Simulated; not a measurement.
# How the vibrations of TaRu change with volume

Theory: DFT LDA, scalar-relativistic, plane waves, PAW. Plane waves to 420 eV; Γ-centred k mesh 14×14×14; Fermi-Dirac smearing of 0.15 eV. No spin polarisation. Phonons by linear response, acoustic sum rule imposed.

The cell, relaxed at this level:
```cif
data_structure
_symmetry_space_group_name_H-M 'Pm-3m'
_symmetry_Int_Tables_number 221
_cell_length_a 3.1205
_cell_length_b 3.1205
_cell_length_c 3.1205
_cell_angle_alpha 90.000
_cell_angle_beta 90.000
_cell_angle_gamma 90.000
_cell_volume 30.39
loop_
_atom_site_label
_atom_site_type_symbol
_atom_site_symmetry_multiplicity
_atom_site_Wyckoff_symbol
_atom_site_fract_x
_atom_site_fract_y
_atom_site_fract_z
_atom_site_occupancy
Ta1 Ta 1 b 0.50000 0.50000 0.50000 1
Ru1 Ru 1 a 0.00000 0.00000 0.00000 1
```

In a metal, frequencies depend on the k mesh and the smearing, soft modes most. Spin–orbit coupling is left out, which can shift energies with elements as heavy as these.

Cells at 0.98 and 1.02 times the equilibrium volume were relaxed in shape and atoms as far as symmetry leaves them free; γ = −d ln ν / d ln V, modes matched by rank.

(1) Give the optical frequencies at Γ (cm⁻¹) at the three volumes and the mode Grüneisen parameters.

(2) What pressures hold the two strained cells, and what bulk modulus follows?

Answers

(1)
| 0.98 V | V | 1.02 V | γ | degeneracy |
| --- | --- | --- | --- | --- |
| 155 | 146 | 136 | 3.35 | 3 |

(2) 5.97 GPa at 0.98 V and -5.38 GPa at 1.02 V, so B = −dP/d ln V ≈ 284 GPa.

Wall times, where recorded: LDA single point (2 runs, 2 atoms), 8.3 to 9.1 s each; LDA cell relaxation (2 atoms), 22 s; LDA phonon run (3 runs), 47 to 95 s each. They ran on one thread of Intel Xeon Platinum 8259CL (Skylake/Cascade Lake) or Intel Xeon at 2.5 GHz (Skylake/Cascade Lake). The times give a sense of scale, and aren't a controlled comparison. The hosts were shared with other jobs. The program was a development build.
